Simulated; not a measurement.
The system is YbSe.

```
CELL_PARAMETERS angstrom
0.00000 2.93350 2.93350
2.93350 0.00000 2.93350
2.93350 2.93350 0.00000
ATOMIC_POSITIONS crystal
Yb 0.00000 0.00000 0.00000
Se 0.50000 0.50000 0.50000
```

Program: an electronic-structure code. Alike in all runs: spin collinear, ferromagnetic start; cell as given; k mesh 8 × 8 × 8; smearing fermi-dirac 0.05 eV; basis error allowed 0.001 eV/atom.

Task: Order these runs on this cell by their pressure, lowest first.
A. level PBEsol+U; potentials or basis all-electron LAPW, scalar-relativistic; U Yb f U = 8 eV; cutoff (eV) 248
B. level PBEsol; potentials or basis all-electron LAPW, inner shells corrected to Dirac's equation; cutoff (eV) 248
C. level LDA; potentials or basis all-electron LAPW, scalar-relativistic; cutoff (eV) 247

Result: C (-5.8 GPa), B (-3.5 GPa), A (-0.1 GPa).

Caveats: an open f shell can end in a state above the lowest; the magnetic state may not be the lowest (some runs); U is the effective U less J, on atomic orbitals that reach past the spheres (some runs).

Not every run made on this cell is shown here.

Cost: 3 timed runs behind this (inputs of 2 atoms) took 38 s to 2.7 min of wall time each, on 2 threads of various AMD EPYC, Arm Neoverse and Intel Xeon processors. Among them: LDA band structure, 38 s; PBEsol band structure, 39 s. Each time covers all that its run computed. The hosts were shared, so the times are rough. The program was a development build.
